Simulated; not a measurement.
The computed numbers are results of PBE, scalar-relativistic (no spin polarisation) in a plane-wave PAW code at 420 eV, Γ-centred 10×10×10 mesh, 0.05 eV Gaussian smearing. The datasets are the program's generated set soft_2.

The calculation on XO, where X is one element, gave:

```json
{"Space group": "Immm (No. 71)", "Conventional cell": "a = 4.378 Å, b = 6.587 Å, c = 7.643 Å, α = 90.00°, β = 90.00°, γ = 90.00°", "Volume": "27.55 Å³/atom", "Band gap": "1.68 eV", "Smallest direct gap": "1.73 eV", "Bader charges": "X 0.79; O -0.79 e", "Formation energy from the elements (0 K, uncorrected)": "-1.00 eV/atom", "Bulk modulus (Birch–Murnaghan)": "18.9 GPa"}
```

Sites: X on 4i, O on 4g.

Q: Which element is X?
A. I
B. Ba
C. La
D. Cs

A: D. X is Cs, so the compound is CsO.

The chain of runs began from a cell as deposited in COD, expanded in volume.

Semilocal functionals underestimate band gaps, commonly by a third or more. Scalar-relativistic only: spin–orbit splittings of the heavy atoms' levels are missing. The relaxed cell is 5 % larger in volume than the cell of this structure in the Crystallography Open Database (26.11 Å³/atom, 1963).

Wall times with 4 atoms in the input, where recorded: PBE fixed-volume relaxation (4 runs), 52 to 59 s each; PBE single point, 60 s. They ran on 2 threads of Arm Neoverse V2. The times give a sense of scale, and aren't a controlled comparison. The hosts were shared with other jobs. The program was a development build.
